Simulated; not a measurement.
# AlPO4: further runs on the relaxed cell, part 3 of 3

The task, for AlPO4: relax it again with other functionals.

DFT PBE, scalar-relativistic, plane waves, PAW. The steps go on from the part before. Steps at another level of theory say so in their titles or inputs.

## (4) The cell under LDA

File input.yaml:

```yaml
crystal:
  lattice:
    - [5.169402076, 0.0, 0.0]
    - [-2.584701038, 4.4768335202, 0.0]
    - [0.0, 0.0, 11.3684906857]
  atoms:
    - { symbol: Al, position: [0.5, 0.5, 0.1666666667] }
    - { symbol: Al, position: [0.0, 0.5, 0.8333333333] }
    - { symbol: Al, position: [0.5, 0.0, 0.5] }
    - { symbol: P, position: [0.5, 0.0, 0.0] }
    - { symbol: P, position: [0.5, 0.5, 0.6666666667] }
    - { symbol: P, position: [0.0, 0.5, 0.3333333333] }
    - { symbol: O, position: [0.7739327349, 0.5801805351, 0.7440627824] }
    - { symbol: O, position: [0.8062478002, 0.5801805351, 0.2559372176] }
    - { symbol: O, position: [0.2260672651, 0.4198194649, 0.7440627824] }
    - { symbol: O, position: [0.4198194649, 0.1937521998, 0.0773961157] }
    - { symbol: O, position: [0.4198194649, 0.2260672651, 0.589270551] }
    - { symbol: O, position: [0.8062478002, 0.2260672651, 0.410729449] }
    - { symbol: O, position: [0.1937521998, 0.4198194649, 0.2559372176] }
    - { symbol: O, position: [0.1937521998, 0.7739327349, 0.410729449] }
    - { symbol: O, position: [0.7739327349, 0.1937521998, 0.9226038843] }
    - { symbol: O, position: [0.5801805351, 0.7739327349, 0.589270551] }
    - { symbol: O, position: [0.5801805351, 0.8062478002, 0.0773961157] }
    - { symbol: O, position: [0.2260672651, 0.8062478002, 0.9226038843] }
basis:
  ecutwfc: 420
kpoints:
  mp_grid: { grid: [6, 6, 2] }
hamiltonian:
  xc: lda
scf:
  occupations: { method: gaussian, width: 0.02 }
output:
  forces: true
  stress: true
  eigenvalues: true
  write_density: true
  write_potential: true
  elf: true
  volumetric_format: npy
relax:
  adjacent_minimum: "off"
  f_tol: 0.005
  max_steps: 50
  cell: { stress_tol: 0.05 }
```

Started as:

```sh
> dft run input.yaml --threads 4 --pin off --max-ram 10240MiB --backend cpu --events-out ev --progress --plain --runs-dir out
```

What it wrote:

```text
Warning: RAYON_NUM_THREADS=4 ignored (pool sized by the plan → 4); use --threads N
[... 5 set-up lines as earlier in the session ...]
Functional definition: SPW92
  exchange = slater_x
  correlation = pw_c
Crystal: 18 atoms, lattice volume = 263.096 Å³
Basis set: ecut = 420 eV, 5179 PW (Γ)
Bands: 66, of which v1, the nominal top of the filled ones, is band 48 counted from 1 (47 counted from 0)
[... 2 set-up lines as earlier in the session ...]
k-points: 14 of 72
[... 12 set-up lines as earlier in the session ...]
Functional: x = slater, c = lda
SCF iter   1: F=—  HF=-10397.488150 eV  |F-HF|=—  |Δ(HF+E_count)|=         —  Δρ=1.23e-2  dr2=3.65e-1  ethr=1.77e-3  ⟨swp⟩=8.6  Hψ=4984  notcnv=0  defer=77
preconditioner: auto → Resta (q_TF=auto, 2.306 Å⁻¹)  ε∞=2.9  [insulator: Δε(μ)=5.052 eV  Ē_g=16.084 eV  σ=0.020 eV  W_gap=1.00  n_scr=50 (ndim 8)  ℏωp=22.4 eV  f_vac=0.218  D(μ)=0.00/eV (n_scr^D=0)  ε∞_Penn≈2.9]
SCF iter   2: F=—  HF=-10397.383028 eV  |F-HF|=—  |Δ(HF+E_count)|=   1.05e-1  Δρ=3.38e-3  dr2=1.45e-2  ethr=3.80e-4  ⟨swp⟩=2.9  Hψ=1727  notcnv=0  defer=157
SCF iter   3: F=—  HF=-10397.378900 eV  |F-HF|=—  |Δ(HF+E_count)|=   4.13e-3  Δρ=1.48e-3  dr2=4.42e-3  ethr=1.51e-5  ⟨swp⟩=2.6  Hψ=1367  notcnv=0  defer=157
SCF iter   4: F=—  HF=-10397.377570 eV  |F-HF|=—  |Δ(HF+E_count)|=   1.33e-3  Δρ=2.08e-4  dr2=8.70e-5  ethr=4.60e-6  ⟨swp⟩=2.9  Hψ=1422  notcnv=0  defer=157
SCF iter   5: F=—  HF=-10397.377478 eV  |F-HF|=—  |Δ(HF+E_count)|=   9.20e-5  Δρ=4.28e-5  dr2=6.79e-6  ethr=9.06e-8  ⟨swp⟩=2.0  Hψ=1077  notcnv=0  defer=157
SCF iter   6: F=—  HF=-10397.377483 eV  |F-HF|=—  |Δ(HF+E_count)|=   4.42e-6  Δρ=8.31e-6  dr2=2.03e-7  ethr=7.08e-9  ⟨swp⟩=2.1  Hψ=1313  notcnv=0  defer=157
SCF iter   7: F=-10397.377483 eV  HF=-10397.377483 eV  |F-HF|=4.55e-11  |Δ(HF+E_count)|=   9.55e-8  Δρ=1.76e-6  dr2=5.38e-9  ethr=1.04e-10  ⟨swp⟩=23.6  Hψ=8705  notcnv=0
SCF 1 converged in 7 iterations: F = -10397.377483 eV  dr2 = 5.38e-9
relax step   1: F+E_penalty+E_count = -10397.37748290 eV  Δ(F+E_penalty+E_count) = +0.000e0 eV  max|allowed force component| = 3.419e-1 eV/Å  Δτ_max = 0.0000 Å  P = -6.229 GPa  Ω = 263.096 Å³  (7 SCF iters, dr2 threshold 1.00e-7 eV, accepted)
Crystal: 18 atoms, lattice volume = 258.113 Å³
Basis set: ecut = 420 eV, 5047 PW (Γ)
[... 2 set-up lines as earlier in the session ...]
iter 1 solved again at ethr=3.46e-5 eV; its pass at ethr=3.10e-3 eV (dr2=3.33e-2 eV) is discarded
SCF iter   1: F=—  HF=-10397.557088 eV  |F-HF|=—  |Δ(HF+E_count)|=         —  Δρ=3.81e-3  dr2=3.37e-2  ethr=3.46e-5  ⟨swp⟩=5.7  Hψ=4206  notcnv=0
preconditioner: auto → Resta (q_TF=auto, 2.314 Å⁻¹)  ε∞=2.9  [insulator: Δε(μ)=5.375 eV  Ē_g=16.413 eV  σ=0.020 eV  W_gap=1.00  n_scr=50 (ndim 8)  ℏωp=22.6 eV  f_vac=0.196  D(μ)=0.00/eV (n_scr^D=0)  ε∞_Penn≈2.9]
SCF iter   2: F=—  HF=-10397.545900 eV  |F-HF|=—  |Δ(HF+E_count)|=   1.12e-2  Δρ=1.26e-3  dr2=3.18e-3  ethr=3.46e-5  ⟨swp⟩=3.4  Hψ=1895  notcnv=0
SCF iter   3: F=—  HF=-10397.544723 eV  |F-HF|=—  |Δ(HF+E_count)|=   1.18e-3  Δρ=5.27e-4  dr2=9.22e-4  ethr=3.31e-6  ⟨swp⟩=2.9  Hψ=1588  notcnv=0
SCF iter   4: F=—  HF=-10397.544273 eV  |F-HF|=—  |Δ(HF+E_count)|=   4.50e-4  Δρ=8.76e-5  dr2=2.68e-5  ethr=9.61e-7  ⟨swp⟩=2.8  Hψ=1675  notcnv=0
SCF iter   5: F=-10397.544281 eV  HF=-10397.544281 eV  |F-HF|=1.64e-7  |Δ(HF+E_count)|=   7.94e-6  Δρ=2.03e-5  dr2=1.74e-6  ethr=1.87e-9  ⟨swp⟩=16.1  Hψ=9279  notcnv=0
SCF 2 converged in 5 iterations: F = -10397.544281 eV  dr2 = 1.74e-6
relax step   2: F+E_penalty+E_count = -10397.54428071 eV  Δ(F+E_penalty+E_count) = -1.668e-1 eV  max|allowed force component| = 1.860e-1 eV/Å  Δτ_max = 0.0018 Å  P = -3.357 GPa  Ω = 258.113 Å³  energy of the carried Pulay correction = +2.338e-2 eV  (5 SCF iters, dr2 threshold 1.80e-6 eV, accepted)
Crystal: 18 atoms, lattice volume = 252.474 Å³
Basis set: ecut = 420 eV, 4951 PW (Γ)
iter 1 solved again at ethr=4.79e-5 eV; its pass at ethr=3.10e-3 eV (dr2=4.60e-2 eV) is discarded
SCF iter   1: F=—  HF=-10397.643615 eV  |F-HF|=—  |Δ(HF+E_count)|=         —  Δρ=4.51e-3  dr2=4.66e-2  ethr=4.79e-5  ⟨swp⟩=5.4  Hψ=4209  notcnv=0
preconditioner: auto → Resta (q_TF=auto, 2.322 Å⁻¹)  ε∞=2.9  [insulator: Δε(μ)=5.496 eV  Ē_g=16.611 eV  σ=0.020 eV  W_gap=1.00  n_scr=50 (ndim 8)  ℏωp=22.9 eV  f_vac=0.189  D(μ)=0.00/eV (n_scr^D=0)  ε∞_Penn≈2.9]
SCF iter   2: F=—  HF=-10397.628001 eV  |F-HF|=—  |Δ(HF+E_count)|=   1.56e-2  Δρ=1.47e-3  dr2=4.40e-3  ethr=4.79e-5  ⟨swp⟩=3.6  Hψ=1903  notcnv=0
SCF iter   3: F=—  HF=-10397.626342 eV  |F-HF|=—  |Δ(HF+E_count)|=   1.66e-3  Δρ=6.13e-4  dr2=1.26e-3  ethr=4.58e-6  ⟨swp⟩=2.9  Hψ=1593  notcnv=0
SCF iter   4: F=—  HF=-10397.625767 eV  |F-HF|=—  |Δ(HF+E_count)|=   5.75e-4  Δρ=1.04e-4  dr2=3.64e-5  ethr=1.31e-6  ⟨swp⟩=3.1  Hψ=1709  notcnv=0
SCF iter   5: F=-10397.625778 eV  HF=-10397.625778 eV  |F-HF|=3.52e-8  |Δ(HF+E_count)|=   1.13e-5  Δρ=2.11e-5  dr2=1.66e-6  ethr=1.87e-9  ⟨swp⟩=16.1  Hψ=9350  notcnv=0
SCF 3 converged in 5 iterations: F = -10397.625778 eV  dr2 = 1.66e-6
relax step   3: F+E_penalty+E_count = -10397.62577803 eV  Δ(F+E_penalty+E_count) = -8.150e-2 eV  max|allowed force component| = 1.743e-2 eV/Å  Δτ_max = 0.0024 Å  P = +0.176 GPa  Ω = 252.474 Å³  energy of the carried Pulay correction = +5.039e-2 eV  (5 SCF iters, dr2 threshold 1.80e-6 eV, accepted)
[... 8 lines left out ...]
relax step   4: F+E_penalty+E_count = -10397.62447919 eV  Δ(F+E_penalty+E_count) = +1.299e-3 eV  max|allowed force component| = 2.117e-2 eV/Å  Δτ_max = 0.0005 Å  P = -0.010 GPa  Ω = 252.801 Å³  energy of the carried Pulay correction = +4.881e-2 eV  (4 SCF iters, dr2 threshold 1.26e-7 eV, accepted)
[... 10 lines left out ...]
relax step   5: F+E_penalty+E_count = -10397.62394412 eV  Δ(F+E_penalty+E_count) = +5.351e-4 eV  max|allowed force component| = 9.311e-4 eV/Å  Δτ_max = 0.0025 Å  P = +0.000 GPa  Ω = 252.975 Å³  energy of the carried Pulay correction = +4.797e-2 eV  (5 SCF iters, dr2 threshold 2.80e-8 eV, accepted)
[... 10 lines left out ...]
relax step   6: F+E_penalty+E_count = -10397.58411758 eV  Δ(F+E_penalty+E_count) = +3.983e-2 eV  max|allowed force component| = 1.264e-3 eV/Å  Δτ_max = 0.0000 Å  P = -0.275 GPa  Ω = 252.975 Å³  stress off target by 2.82e-1 GPa  SCF on the basis re-selected at this cell (its energy is not comparable with the rows above)  (6 SCF iters)
[... 10 lines left out ...]
relax step   7: F+E_penalty+E_count = -10397.58715872 eV  Δ(F+E_penalty+E_count) = -3.041e-3 eV  max|allowed force component| = 7.652e-4 eV/Å  Δτ_max = 0.0014 Å  P = -0.005 GPa  Ω = 252.439 Å³  energy of the carried Pulay correction = +2.567e-3 eV  (5 SCF iters, dr2 threshold 1.99e-7 eV, accepted)
iter 1 solved again at ethr=4.88e-7 eV; its pass at ethr=3.10e-3 eV (dr2=4.69e-4 eV) is discarded
SCF iter   1: F=—  HF=-10397.584848 eV  |F-HF|=—  |Δ(HF+E_count)|=         —  Δρ=2.03e-5  dr2=1.52e-7  ethr=4.88e-7  ⟨swp⟩=7.4  Hψ=8066  notcnv=0
eigensolver tolerance schedule: the retry pair's looser diagonalisation over-reported the residual by 3080.95 of it (diagonalisation noise at 0.94 of the residual, at the tolerance the schedule requests for it); recorded, not acted on — ethr = c·dr2/N_el stays at c = 1.0e-1
preconditioner: auto → Resta (q_TF=auto, 2.322 Å⁻¹)  ε∞=2.9  [insulator: Δε(μ)=5.443 eV  Ē_g=16.573 eV  σ=0.020 eV  W_gap=1.00  n_scr=50 (ndim 8)  ℏωp=22.9 eV  f_vac=0.196  D(μ)=0.00/eV (n_scr^D=0)  ε∞_Penn≈2.9]
SCF iter   2: F=—  HF=-10397.584726 eV  |F-HF|=—  |Δ(HF+E_count)|=   1.22e-4  Δρ=9.60e-6  dr2=4.85e-8  ethr=1.58e-10  ⟨swp⟩=3.2  Hψ=2138  notcnv=0
SCF iter   3: F=—  HF=-10397.584726 eV  |F-HF|=—  |Δ(HF+E_count)|=   6.55e-9  Δρ=3.84e-6  dr2=5.94e-9  ethr=5.05e-11  ⟨swp⟩=2.8  Hψ=1533  notcnv=0
SCF iter   4: F=—  HF=-10397.584726 eV  |F-HF|=—  |Δ(HF+E_count)|=   2.81e-9  Δρ=3.36e-7  dr2=3.07e-10  ethr=6.19e-12  ⟨swp⟩=2.9  Hψ=1679  notcnv=0
SCF iter   5: F=-10397.584726 eV  HF=-10397.584726 eV  |F-HF|=3.27e-11  |Δ(HF+E_count)|=  3.82e-11  Δρ=1.63e-7  dr2=6.54e-11  ethr=1.00e-12  ⟨swp⟩=10.7  Hψ=5319  notcnv=0
SCF 8 converged in 5 iterations: F = -10397.584726 eV  dr2 = 6.54e-11
relax step   8: F+E_penalty+E_count = -10397.58472596 eV  Δ(F+E_penalty+E_count) = +2.433e-3 eV  max|allowed force component| = 7.834e-4 eV/Å  Δτ_max = 0.0000 Å  P = -0.014 GPa  Ω = 252.439 Å³  stress off target by 2.15e-2 GPa  SCF on the basis re-selected at this cell (its energy is not comparable with the rows above)  (5 SCF iters)
basis re-selected at this cell: Δ(F+E_penalty+E_count) = +2.433e-3 eV, ΔP = -0.009 GPa vs the last step (what re-selecting the basis moved, of the pressure what is left beyond the Pulay correction that the steps carried, after the strain that the cell walked since its last selection, with what the two solves' SCF thresholds leave and, on support functions, any second-order correction that the steps lacked; it is no measure of the basis error at this ecutwfc). This SCF's stress stands 2.15e-2 GPa from its target on what of the cell is left free (relax.cell.stress_tol is 5.00e-2 GPa) and its largest allowed force component is 7.83e-4 eV/Å (relax.f_tol is 5.00e-3 eV/Å): within both
SCF converged after 5 iterations
Free energy (F): -10397.584726 eV
Harris-Foulkes:  -10397.584726 eV  (|F-HF|=3.27e-11)
Internal energy: -10397.584726 eV  (E = F + TS)
E sigma→0 (E₀):  -10397.584726 eV
Fermi energy:    3.967517 eV
--- Per-component energies (eV) ---
  E_band       = -557.304735
  E_kinetic    = 2445.824849
  E_local      = -6720.676025  (includes V_loc(G=0)·N_el)
  E_nonlocal   = 730.221513
  E_hartree    = 2440.300467
  E_xc         = -1178.099207
  E_vxc        = -1397.935561  (∫ρ·V_xc dr)
  E_paw        = -4730.454580  (= ΣΔE_a)
  E_vpaw       = -495.371688  (= ΣTr[D̂ρ^β])
  E_aug_tail   = 0.031185  (compensation charges beyond the density's cutoff)
  E_ewald      = -3386.415190
  E_core_change = 1.682262  (= ΣΔE_core)
  E_smearing   = -0.000000  (= −TS)
  E_closure    = 0.000000  (closes the sum)
  Σ components = -10397.584726   (vs F -10397.584726, Δ=0.00e0)
--- Forces (eV/Å), atoms counted from 1 ---
  atom   1  Al    -0.00000000     0.00000000     0.00000000
  atom   2  Al     0.00000000    -0.00000000     0.00000000
  atom   3  Al     0.00000000    -0.00000000     0.00000000
  atom   4  P     -0.00000000    -0.00000000     0.00000000
  atom   5  P     -0.00000000     0.00000000     0.00000000
  atom   6  P      0.00000000    -0.00000000    -0.00000000
  atom   7  O     -0.00061179     0.00004945    -0.00078342
  atom   8  O      0.00061179     0.00004945     0.00078342
  atom   9  O      0.00061179    -0.00004945    -0.00078342
  atom  10  O      0.00026307    -0.00055455    -0.00078342
  atom  11  O     -0.00034872     0.00050510     0.00078342
  atom  12  O      0.00034872     0.00050510    -0.00078342
  atom  13  O     -0.00061179    -0.00004945     0.00078342
  atom  14  O     -0.00034872    -0.00050510    -0.00078342
  atom  15  O     -0.00026307    -0.00055455     0.00078342
  atom  16  O      0.00034872    -0.00050510     0.00078342
  atom  17  O     -0.00026307     0.00055455    -0.00078342
  atom  18  O      0.00026307     0.00055455     0.00078342
  max |Σ_I F_I| component: 1.47e-17 eV/Å
--- Stress (GPa, compression-positive) ---
       -0.021525      -0.000000      -0.000000
       -0.000000      -0.021525      -0.000000
       -0.000000      -0.000000      -0.000141
  P = ⅓ Tr σ = -0.0144 GPa (-0.144 kbar)
--- Band table (eV; the first three rows and the last of 14) ---
  k-point 0: bands = ["-18.9853", "-18.8048", "-18.8048", "-16.4592", "-16.4592", "-16.1790", "-16.1790", "-16.1486", "-16.1431", "-16.1136", "-16.0919", "-16.0919", "-8.3234", "-7.3533", "-7.3533", "-5.2068", "-5.2068", "-4.7942", "-4.7942", "-4.6467", "-4.4617", "-4.3264", "-4.3264", "-3.8453", "-1.7576", "-1.7576", "-1.7410", "-1.5579", "-1.5579", "-1.4244", "-1.3448", "-1.1135", "-1.1135", "-0.9920", "-0.9920", "-0.7422", "-0.6608", "-0.6334", "-0.6334", "0.2491", "0.3970", "0.3970", "0.8501", "0.8501", "0.9957", "1.0732", "1.2336", "1.2336", "6.6891", "8.4064", "8.4064", "9.5465", "9.9633", "9.9633", "10.0414", "10.0414", "10.9215", "10.9215", "11.0702", "11.3548", "12.1316", "12.3180", "12.3180", "12.6693", "13.1781", "13.1781"]
  k-point 1: bands = ["-18.9293", "-18.9293", "-18.7344", "-16.5811", "-16.2266", "-16.2266", "-16.1826", "-16.1673", "-16.1673", "-16.1176", "-16.1176", "-16.0813", "-8.0491", "-8.0491", "-6.7720", "-5.7205", "-4.7966", "-4.7110", "-4.7110", "-4.6583", "-4.6583", "-4.5109", "-4.0038", "-4.0038", "-1.8851", "-1.6752", "-1.6476", "-1.6476", "-1.5181", "-1.5181", "-1.2409", "-1.2409", "-0.9325", "-0.9076", "-0.9076", "-0.8097", "-0.6933", "-0.6709", "-0.6709", "0.0982", "0.4285", "0.4285", "0.8208", "0.8208", "1.1308", "1.1308", "1.1604", "1.2027", "7.2042", "7.2042", "9.3659", "9.7044", "9.7044", "9.7377", "9.8512", "10.5522", "10.7680", "10.7680", "11.4399", "11.4399", "11.7383", "11.7383", "12.8572", "12.8572", "12.9178", "12.9977"]
  k-point 2: bands = ["-18.9487", "-18.7965", "-18.7842", "-16.4984", "-16.4582", "-16.2302", "-16.1796", "-16.1550", "-16.1449", "-16.1254", "-16.1224", "-16.0939", "-8.1341", "-7.3711", "-7.2019", "-5.4068", "-5.3127", "-4.6906", "-4.6835", "-4.6083", "-4.4928", "-4.4169", "-4.1959", "-3.9106", "-1.8305", "-1.7418", "-1.7215", "-1.7105", "-1.6327", "-1.3851", "-1.2480", "-1.1929", "-1.1863", "-0.8900", "-0.8886", "-0.7472", "-0.7121", "-0.6642", "-0.6060", "0.3036", "0.3338", "0.3733", "0.8595", "0.9034", "0.9202", "1.0164", "1.1279", "1.1606", "7.0565", "8.6270", "8.6408", "9.7994", "9.8933", "10.0080", "10.1533", "10.2230", "10.6834", "10.8207", "11.2577", "11.4167", "11.7267", "11.9439", "12.3758", "12.4914", "12.6153", "12.9234"]
  k-point 13: bands = ["-18.7633", "-18.7633", "-18.7554", "-16.5835", "-16.5092", "-16.5092", "-16.1932", "-16.1593", "-16.1593", "-16.1502", "-16.1502", "-16.1004", "-7.3029", "-7.3029", "-6.6625", "-5.6041", "-5.6041", "-5.5563", "-4.6491", "-4.4643", "-4.2853", "-4.2853", "-3.9884", "-3.9884", "-1.9597", "-1.9597", "-1.8821", "-1.6739", "-1.6396", "-1.6396", "-1.0258", "-1.0076", "-1.0076", "-0.9776", "-0.9717", "-0.9717", "-0.6905", "-0.6905", "-0.4323", "0.2846", "0.2846", "0.4357", "0.6597", "0.6972", "0.6972", "0.8477", "1.0327", "1.0327", "9.5361", "9.5482", "9.5482", "9.6731", "10.0987", "10.0987", "10.5990", "10.5990", "10.7914", "10.9505", "10.9505", "11.3993", "11.6065", "11.6065", "11.9551", "12.0412", "12.0412", "12.0930"]
--- Relaxed structure (6 steps of the walk, 6 accepted, 2 SCFs on fresh bases) ---
  F+E_penalty+E_count = -10397.58472596 eV   max|allowed force component| = 7.834e-4 eV/Å   (the final SCF, on the basis selected at the relaxed cell)
  cell:  # Å, volume = 252.4394 Å³
    - [5.095736849146214, 0.0, -1.2947766633725574e-35]
    - [-2.547868424573107, 4.413037562361093, 6.473883316862787e-36]
    - [-2.8474582207366914e-35, 2.3451928279754057e-118, 11.225674948178638]
  atoms:
    - { symbol: Al, position: [0.5, 0.5, 0.16666666666666666] }
    - { symbol: Al, position: [4.6566020201994616e-36, 0.5, 0.8333333333333335] }
    - { symbol: Al, position: [0.5, -4.540886017403921e-21, 0.5] }
    - { symbol: P, position: [0.5, -4.5408860174039146e-21, 3.1789683798257155e-21] }
    - { symbol: P, position: [0.5, 0.5, 0.6666666666666666] }
    - { symbol: P, position: [1.8626408080797844e-36, 0.5, 0.33333333333333337] }
    - { symbol: O, position: [0.7745736794642013, 0.5804051019490625, 0.7442383430958369] }
    - { symbol: O, position: [0.8058314224848611, 0.5804051019490625, 0.2557616569041629] }
    - { symbol: O, position: [0.22542632053579864, 0.41959489805093747, 0.7442383430958369] }
    - { symbol: O, position: [0.41959489805093736, 0.19416857751513883, 0.07757167642917041] }
    - { symbol: O, position: [0.41959489805093747, 0.22542632053579872, 0.5890949902374963] }
    - { symbol: O, position: [0.8058314224848613, 0.22542632053579872, 0.4109050097625038] }
    - { symbol: O, position: [0.19416857751513883, 0.41959489805093747, 0.2557616569041629] }
    - { symbol: O, position: [0.19416857751513877, 0.7745736794642013, 0.4109050097625038] }
    - { symbol: O, position: [0.7745736794642013, 0.19416857751513883, 0.9224283235708296] }
    - { symbol: O, position: [0.5804051019490626, 0.7745736794642013, 0.5890949902374963] }
    - { symbol: O, position: [0.5804051019490626, 0.8058314224848612, 0.07757167642917041] }
    - { symbol: O, position: [0.2254263205357986, 0.8058314224848612, 0.9224283235708296] }
```

Wall time 57 s (4 threads of Arm Neoverse V1, shared host); peak memory 0.73 GiB.

The steps of the relaxation:

```
step  energy from step 1 (eV/cell)  largest force component (eV/Å)  pressure (GPa)  volume (Å³)
   1                        0.0000                          0.3419           -6.23       263.10
   2                       -0.1668                          0.1860           -3.36       258.11
   3                       -0.2483                          0.0174            0.18       252.47
   4                       -0.2470                          0.0212           -0.01       252.80
   5                       -0.2465                          0.0009            0.00       252.98
   6                       -0.2066                          0.0013           -0.28       252.98
   7                       -0.2097                          0.0008           -0.01       252.44
   8                       -0.2072                          0.0008           -0.01       252.44
```

Step 1 is the start. Steps 6, 8 each repeat the geometry before them on a plane-wave basis chosen anew, so the energy can jump there without any move.

|  | before | after | change |
| --- | --- | --- | --- |
| a (Å) | 5.169 | 5.096 | -1.4 % |
| b (Å) | 5.169 | 5.096 | -1.4 % |
| c (Å) | 11.368 | 11.226 | -1.3 % |
| volume (Å³/atom) | 14.62 | 14.02 | -4.1 % |
| shortest distance (Å) | 1.538 | 1.520 | -1.1 % |
| space group (0.01 Å) | P6_422 | P6_422 | same |

The run keeps the 12 symmetry operations of the start, so it could not have lowered the symmetry.

Density in a lattice plane of the grid's cell (edges 5.10 and 11.23 Å, at 0.500 of the third edge), which holds Al and P.

Values in e/Å³, 12 rows by 6 columns:
```
0.17 0.09 0.02 0.01 0.02 0.09
0.06 0.26 0.19 0.04 0.19 0.26
0.17 1.93 3.09 0.46 3.09 1.93
0.04 0.22 0.74 0.04 0.74 0.22
0.01 0.02 0.16 0.46 0.16 0.02
0.04 0.03 0.03 0.04 0.03 0.03
0.46 0.16 0.02 0.01 0.02 0.16
0.04 0.74 0.22 0.04 0.22 0.74
0.46 3.09 1.93 0.17 1.93 3.09
0.04 0.19 0.26 0.06 0.26 0.19
0.01 0.02 0.09 0.17 0.09 0.02
0.04 0.02 0.02 0.04 0.02 0.02
```
Columns run along the first of these edges and rows up along the second, over one cell in 6 and 12 even steps from the bottom left corner. Atoms in the plane (fractional): Al at (0.50, 0.17), Al at (0.00, 0.83), P at (0.50, 0.67), P at (0.00, 0.33).

ELF in the same plane.

Ten even steps from '0' (0.00) to '9' (0.83):
```
0100000001
0110000011
0023101320
0499606994
0898838898
0699808996
0244101442
0001333100
0000111000
0000000000
1100000001
3310000013
0144202441
0899606998
3889808988
0699404996
0132000231
0001101100
0000101000
0000000000
```
Columns run along the first of these edges and rows up along the second, over one cell in 10 and 20 even steps from the bottom left corner. Atoms in the plane (fractional): Al at (0.50, 0.17), Al at (0.00, 0.83), P at (0.50, 0.67), P at (0.00, 0.33).

Both are smooth fields of the valence electrons: close to the nuclei they are not physical.

Outside the cores ELF peaks at 0.86 on the O–Al line, 0.7 Å from O; 0.86 beside O, off the lines to its neighbours, 0.7 Å from O; 0.85 on the O–P line, 0.7 Å from O.

## (5) Relaxed cells side by side

Lengths are those of the vectors of the cell that was run.

| functional | a (Å) | b (Å) | c (Å) | volume (Å³/atom) | against the listed cell | gap on the mesh (eV) |
| --- | --- | --- | --- | --- | --- | --- |
| PBE | 5.169 | 5.169 | 11.368 | 14.62 | +3.2 % | 5.47 |
| PBEsol | 5.142 | 5.142 | 11.309 | 14.38 | +1.6 % | 5.50 |
| PBE+D3(BJ) | 5.143 | 5.143 | 11.332 | 14.42 | +1.9 % | 5.54 |
| LDA | 5.096 | 5.096 | 11.226 | 14.02 | -0.9 % | 5.44 |

## (6) Conclusions

The summary covers parts 1 to 3.

The volumes rise in the order LDA, PBEsol, PBE+D3(BJ), PBE, over 4.2 %.
